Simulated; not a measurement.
# ZnNi: a fit and a missing row

ZnNi, Pm-3m, a = 2.842 Å. The structure is a COD entry; whether it is the stable form wasn't checked. The program: PBEsol, PAW, 420 eV, Γ-centred 14×14×14 mesh on 2 atoms, Gaussian smearing 0.10 eV; no spin polarisation. Symmetry fixes shape and atoms, so the cell is only scaled; pressure is positive in compression.

```
V (Å³/atom) P (GPa)
     10.785    12.37
     11.129     5.65
     11.473     0.01
     11.817        ?
     12.161    -8.69
```

Problem. Take V0 = 11.473 Å³/atom, count pressures from its P0 = 0.01 GPa, fit the third-order Birch–Murnaghan form to the other rows, and predict the missing pressure.

Solution. With the Eulerian strain f = ½[(V0/V)^(2/3) − 1] and y = (P − P0)/[3f(1 + 2f)^(5/2)], the form is the line y = B0 + 1.5 B0 (B0′ − 4) f. Rows (f, y): 0.02104, 176.6; 0.01025, 174.3; -0.01904, 167.8. Means f = 0.004083, y = 172.90; Σ(Δf)² = 0.0008602, ΣΔfΔy = 0.1893; the slope is their ratio. y = 172.0 + 220.1 f GPa, so B0 = 172.0 GPa and B0′ = 4 + 2 × (220.1)/(3 × 172.0) = 4.85. At V = 11.817, f = -0.00975, y = 169.85 and P = -4.72 GPa. The run gave -4.72 GPa, the same to the digits shown.

Spin polarisation was left out, and a magnetic state may lie lower.

Wall time of the runs with 2 atoms in the input, where recorded: PBEsol single point (4 runs), 3 to 3.1 s each on one thread of Arm Neoverse V1; PBEsol cell relaxation, 6.1 s on one thread of Arm Neoverse V2. This isn't a like-for-like benchmark. The hosts were shared, so the times are rough. The program was a development build.
